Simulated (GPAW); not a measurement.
**TiW in GPAW: the effect of strain hydrostatic**

The system is TiW.

```
CELL_PARAMETERS angstrom
1.52998 -2.16445 0.00000
1.52998 2.16445 0.00000
0.00000 0.00000 4.28939
ATOMIC_POSITIONS crystal
W 0.50000 0.50000 0.50000
Ti 0.00000 0.00000 0.00000
```

The cell comes from a database or a generator and needn't be the stable form of this composition.

Alike in all runs:

* Program: GPAW 26.7.0
* Task: single point
* Functional: PBEsol
* Potentials or basis: PAW data sets generated in the run's folder for this functional
* Cutoff: 600 eV
* Basis: pw
* k mesh: 10 × 10 × 6
* Occupations: fermi-dirac, width 0.05 eV
* Spin: no spin polarisation
* Maxiter: 150

One run gave: pressure -5.4 GPa. Which strain hydrostatic did it use?
A. -0.02
B. -0.04
C. 0
D. 0.02
E. -0.01

C.

| strain hydrostatic | pressure (GPa) |
| --- | --- |
| -0.04 | 24.1 |
| -0.02 | 7.6 |
| -0.01 | 0.7 |
| 0 | -5.4 |
| 0.01 | -10.7 |
| 0.02 | -15.4 |
| 0.04 | -23.1 |

Caveats: the density grid can change from cell to cell, which puts small steps into energies and stress.

Cost: 7 timed runs behind this (PBEsol single point; inputs of 2 atoms) needed 60 to 95 s of wall time each (median 65 s), on one thread of Arm Neoverse V1. The hosts were shared with other jobs, which can slow a run.
